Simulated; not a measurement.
Crystal: NiPS3.

```
Ni S P
1.0
     2.90977   -5.04202    0.00000
     2.90977    5.04202    0.00000
    -1.92633    0.00000    6.62143
Ni S P
2 6 2
Direct
  0.66687 0.33313 0.00000
  0.33313 0.66687 0.00000
  0.92371 0.57795 0.77077
  0.42205 0.07629 0.22923
  0.73048 0.73048 0.22935
  0.26952 0.26952 0.77065
  0.57795 0.92371 0.77077
  0.07629 0.42205 0.22923
  0.94479 0.94479 0.83512
  0.05521 0.05521 0.16488
```

The cell is a database's computed one.

Base run:

```yaml
Program: an electronic-structure code
Functional: PBEsol
Potentials_or_basis: built-in PAW
Cutoff: "420 eV (not typed: the program's choice for these potentials)"
k_mesh: 6 × 6 × 4
Occupations: fermi-dirac, width 0.05 eV
Spin: no spin polarisation
```

Its results: band gap on the k mesh none (metal or under the smearing width); pressure -4.6 GPa; largest force 0.576 eV/Å.

Q: The run is repeated on the same cell with these changes: spin from no spin polarisation to collinear spin, random start. What comes out?

A: Band gap on the k mesh 0.62 eV, indirect (least direct gap 0.71 eV); pressure -3.4 GPa; net moment 0.00 μB per cell; site moments Ni +1.09, -1.09; S -0.00, +0.00; P +0.00 μB; largest force 0.345 eV/Å.

Caveats: this functional lacks dispersion, which binds the layers, so the pressure and a relaxed spacing across them are unreliable; the PAW data sets come from PBE, with cores solved anew for the run's functional, which leaves a small shift of forces and pressure.

A k mesh can miss the band edges.

Timing: of two timed runs behind this (PBEsol single point; inputs of 10 atoms), the shorter needed 9.2 s of wall time and the longer 44 s, on 4 threads of Arm Neoverse V2. Launch command: `dft run input.yaml --threads 4 --pin off --max-ram 11264MiB --backend cpu --events-out ev --progress --plain --runs-dir out`. The hosts were shared, and the program was a development build.
